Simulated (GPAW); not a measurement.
Runs of GPAW 26.7.0 on WC (Qusongite). It takes space group P-6m2 (No. 187, hexagonal). Conventional cell: a = 2.907 Å, b = 2.907 Å, c = 2.837 Å, α = 90.00°, β = 90.00°, γ = 120.00°. W (site symmetry -6m2) has 6 C at 2.20 Å as nearest neighbours. C (site symmetry -6m2) has 6 W at 2.20 Å as nearest neighbours. 

```tsv
task	level	potentials or basis	U	cell	k mesh	cutoff (eV)	maxiter	optimizer	fmax	max steps	target pressure	gap on the mesh (eV)	pressure (GPa)
relaxation of cell and atoms	PBEsol	PAW data sets generated in the run's folder for this functional, pw	-	relaxed to 20 GPa	8 × 8 × 7	800	150	BFGS	0.02 eV/Å	60	20 GPa	none	19.9
single point	PBE	GPAW PAW data sets (gpaw-data 1.2.1), pw	-	as given	8 × 8 × 8	600	120	-	-	-	-	none	5.4
single point	r2SCAN+U	GPAW PAW data sets (gpaw-data 1.2.1), pw	W d U = 2 eV	as given	8 × 8 × 8	600	120	-	-	-	-	none	(a)
relaxation of cell and atoms	PBEsol	PAW data sets generated in the run's folder for this functional, pw	-	relaxed to 10 GPa	8 × 8 × 7	800	150	BFGS	0.02 eV/Å	60	10 GPa	none	9.9
relaxation of cell and atoms	PBEsol	PAW data sets generated in the run's folder for this functional, pw	-	relaxed to 5 GPa	8 × 8 × 7	800	150	BFGS	0.02 eV/Å	60	5 GPa	none	5.0
relaxation of cell and atoms	PBEsol	PAW data sets generated in the run's folder for this functional, pw	-	relaxed to 30 GPa	8 × 8 × 7	800	150	BFGS	0.02 eV/Å	60	30 GPa	none	29.9
relaxation of cell and atoms	PBEsol	PAW data sets generated in the run's folder for this functional, pw	-	relaxed to 2 GPa	8 × 8 × 7	800	150	BFGS	0.02 eV/Å	60	2 GPa	none	2.0
relaxation of cell and atoms	PBEsol	PAW data sets generated in the run's folder for this functional, pw	-	relaxed	8 × 8 × 7	800	150	BFGS	0.02 eV/Å	60	-	none	0.0
```

Alike in all rows: no spin polarisation; smearing fermi-dirac 0.05 eV.

Task: Fill in the values left out.

Result: (a) 3.1.

Caveats: the real-space grid changes only in steps as the cell moves (some runs); the cutoff is short for stress and forces, so pressures can be off by a GPa or more (some runs); the PAW data sets were made with another functional, which shifts forces and pressure a little (some runs); U without spin polarisation on a metal has little footing (some runs); the U is typed as a test and isn't derived for this compound (some runs).

A k mesh can miss the band edges, and the runs leave out spin-orbit coupling on W.

A gap of «none» marks a metal or a gap under the smearing width.

Wall time of the runs with 2 atoms in the input: PBE single point, 17 s; PBEsol cell relaxation (6 runs), 38 to 68 s each; r2SCAN+U single point, 51 s. They ran on one thread of Arm Neoverse V1. The times give a sense of scale, and aren't a controlled comparison. The hosts were shared, so the times are rough.
